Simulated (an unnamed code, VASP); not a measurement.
## Two plane-wave programs on NiO2

```
CELL_PARAMETERS angstrom
1.39272 0.80409 6.92749
-1.39272 0.80409 6.92749
0.00000 -1.60817 6.92749
ATOMIC_POSITIONS crystal
Ni 0.00000 0.00000 0.00000
O 0.37879 0.37879 0.37879
O 0.62121 0.62121 0.62121
```

Change from the starting cell: volume scaled by 0.98.

Alike in both runs: task single point; functional PBE; k mesh 11 × 11 × 11; occupations fermi-dirac, width 0.05 eV; collinear spin, ferromagnetic start.

|  | VASP | unnamed code |
| --- | --- | --- |
| version | VASP 6.6.1 | unnamed code |
| potentials or method | VASP PAW PBE potentials, release 64 (Ni, O) | unnamed-code PAW |
| plane-wave cutoff (eV) | 520 | 420 |
| valence electrons in the cell | 22 | 30 |

|  | VASP | unnamed code | unnamed code less VASP |
| --- | --- | --- | --- |
| gap on the k mesh at the Fermi level (eV) | 1.33 | 1.35 | +0.020 |
| least direct gap on the mesh (eV) | 1.60 | 1.62 | +0.021 |
| pressure (GPa) | 4.0 | 3.5 | -0.45 |
| largest component of the traceless stress (GPa) | 2.10 | 1.90 | -0.191 |
| rms of the force components (eV/Å) | 0.152 | 0.118 | -0.0342 |
| net moment per atom (μB) | 0.00 | 0.00 | 0.000 |

Atom by atom the forces differ by 0.034 eV/Å (rms over components). The functional is the same, so the differences come from potentials, cutoffs and numerics. The two sets of potentials don't hold the same shells in valence.

Caveats: an odd mesh through Γ misses points on the zone boundary, where band edges often lie (VASP); odd divisions of the mesh miss points on the zone boundary, where band edges often lie, so the gap on the mesh can be too wide (unnamed code); the pressure holds a Pulay correction of +0.6 GPa for the finite cutoff (unnamed code); the starting moments weren't kept (unnamed code).

Cost of the runs:

|  | VASP | unnamed code |
| --- | --- | --- |
| wall time | not given | 23 s |
| run on | 1 core | 1 thread |
| processor | Intel Xeon 6975P-C (Granite Rapids) | Intel Xeon at 2.3 GHz |
| launch command | `mpirun -np 1 vasp_std > vasp.out` | `dft run input.yaml --threads 1 --pin off --max-ram 3584MiB --backend cpu --events-out ev --progress --plain --runs-dir out` |

Each time is that of a single run on a shared host, so it is rough. A run may also have computed things that aren't shown. The unnamed code was a development build. These times show the scale of the cost.
